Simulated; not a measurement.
# Which way does MgS + GeSe ⇌ MgSe + GeS run?

Plane-wave DFT with scalar-relativistic PAW potentials, cutoff 420 eV, Γ-centred meshes chosen by cell and gap, Gaussian smearing with energies taken to zero width. Every cell was relaxed (cell and atoms) in a run of its own, within the symmetry of its start. Functional: PBEsol.

Total energies hold large constants for each element; a whole number of eV per atom of each element is taken off below, which cancels in a balanced reaction.

| compound | lowest structure computed | structures tried | V (Å³/atom) | gap on mesh (eV) | E (eV per formula unit, common shift removed) |
| --- | --- | --- | --- | --- | --- |
| MgS | Fm-3m | 4 | 17.39 | 2.73 | -2.9177 |
| GeSe | R3m | 4 | 21.85 | 0.39 | -1.1954 |
| MgSe | Fm-3m | 4 | 20.24 | 1.77 | -2.7838 |
| GeS | Pnma | 2 | 19.57 | 0.92 | -1.0055 |

Problem. Work out the reaction energy at 0 K.

Solution. ΔE = E(MgSe) + E(GeS) − E(MgS) − E(GeSe) = 0.324 eV, or 31 kJ per mole of reaction (81 meV/atom). The left side is lower: Mg takes S and Ge takes Se. All four are computed as solids; where they are solids at ordinary conditions entropy changes little. A lower structure that wasn't tried would shift the value, and mixed crystals may lie lower than either side. This functional puts GeSe lowest in R3m, which isn't its usual phase at room temperature.

Cost: 4 timed runs behind this (PBEsol cell relaxation; inputs of 2 to 8 atoms) needed 4.7 to 40 s of wall time each, on 1 to 2 threads of various AMD EPYC and Arm Neoverse processors. Launch command of the longest: `dft run input.yaml --threads 1 --pin off --max-ram 2560MiB --backend cpu --events-out ev --progress --plain --runs-dir out`. The hosts were shared, and the program was a development build.
